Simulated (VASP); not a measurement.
A run of VASP 6.6.1 is set up as follows.

File INCAR:

```
SYSTEM = Ni3S2
  PREC = Accurate
  ENCUT = 520
  EDIFF = 1E-7
  ISMEAR = -1
  SIGMA = 0.05
  LREAL = .False.
  LASPH = .True.
  NELM = 120
  ALGO = Normal
  ISIF = 2
  LWAVE = .False.
  LCHARG = .False.
  ISPIN = 2
  MAGMOM = 1 1 1 0 0
  LORBIT = 11
  LMAXMIX = 4
  GGA = PE
  NBANDS = 33
```

Contents of KPOINTS:

```
regular mesh
0
Gamma
  7 7 7
  0 0 0
```

The input POSCAR:

```
Ni3S2
1.0
    2.8732259642      1.6588577839      2.3782985139
   -2.8732259642      1.6588577839      2.3782985139
    0.0000000000     -3.3177155678      2.3782985139
Ni S
3 2
Direct
    0.2470000000      0.7530000000      0.5000000000
    0.7530000000      0.5000000000      0.2470000000
    0.5000000000      0.2470000000      0.7530000000
    0.7450000000      0.7450000000      0.7450000000
    0.2550000000      0.2550000000      0.2550000000
```

Potentials or basis: VASP PAW PBE potentials, release 64 (Ni, S).

The run is started by

```console
$ cat potpaw_PBE.64/Ni/POTCAR potpaw_PBE.64/S/POTCAR > POTCAR
$ mpirun -np 1 vasp_std > vasp.out
```

Question: Predict the band gap on the k mesh.

Answer: None (metal or under the smearing width).

Question: What does it give for the largest force?

Answer: 0.207 eV/Å.

Forces on the atoms (eV/Å):
```
Ni  -0.207  0.000  0.000
Ni   0.104  0.180  0.000
Ni   0.104 -0.180  0.000
S    0.000  0.000  0.054
S    0.000  0.000 -0.054
```

With open d or f shells a metallic result of PBE can be an artefact of self-interaction; +U or a hybrid may open a gap.

Cost: the PBE single point behind this (5 atoms in its input) took 5 min on one MPI rank of AMD EPYC 7R43 (Zen 3). The host was shared with other jobs.
